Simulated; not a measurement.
## Ti₂O₃: a prediction, then the measurements

Method: DFT PBE, scalar-relativistic, plane waves, PAW.

Settings: cutoff 420 eV, Γ-centred mesh 12×12×12 on the computed 10-atom cell, Gaussian smearing of 0.10 eV; no spin polarisation.

Relaxed structure:

```
CELL_PARAMETERS angstrom
2.55017 1.47234 4.66956
-2.55017 1.47234 4.66956
0.00000 -2.94468 4.66956
ATOMIC_POSITIONS crystal
Ti 0.34523 0.34523 0.34523
Ti 0.15477 0.15477 0.15477
Ti 0.65477 0.65477 0.65477
Ti 0.84523 0.84523 0.84523
O 0.56230 0.93770 0.25000
O 0.25000 0.56230 0.93770
O 0.93770 0.25000 0.56230
O 0.43770 0.06230 0.75000
O 0.75000 0.43770 0.06230
O 0.06230 0.75000 0.43770
```

| Item | Value |
| --- | --- |
| Space group | R-3c (No. 167) |
| Volume per atom | 71.0 bohr³ |
| Formation energy from the elements' standard states (uncorrected) | -2.886 eV/atom |
| Kohn–Sham band gap | none (metal) |
| Density of states at the Fermi level | 1.9 states/eV per cell |
| Orbital (Löwdin) character within 0.5 eV of the Fermi level | Ti 3d 89 %, O 2p 9 % |
| Bader charge by site (e) | Ti (4 in the cell) 1.93, O (6 in the cell) -1.29 |

A magnetic start lost its moments in a first run, so spin was left out; other magnetic orders weren't tried.

**Against measurements.**

Against the measured lattice constant c of Ti2O3, 13.61 Å (300 K; quoted in “Metallic ground states of undoped Ti2O3 films induced by elongated c-axis lattice constant”, 2020, pmc:7747712), the calculated 14.009 Å is off by +2.9 %. The calculation is for 0 K without zero-point motion.

It was relaxed from a cell as deposited in COD. Löwdin shares on free-atom orbitals overweight diffuse shells.

Wall-clock times with 10 atoms in the input, where recorded: PBE single point (2 runs), 21 s to 2.4 min each; PBE cell relaxation, 3.4 min. They ran on one thread of AMD EPYC 9R45 (Zen 5). Launch command: `dft run input.yaml --threads 1 --pin off --max-ram 2560MiB --backend cpu --events-out ev --progress --plain --runs-dir out`. Each time covers all that its run computed. The hosts were shared, and the program was a development build.
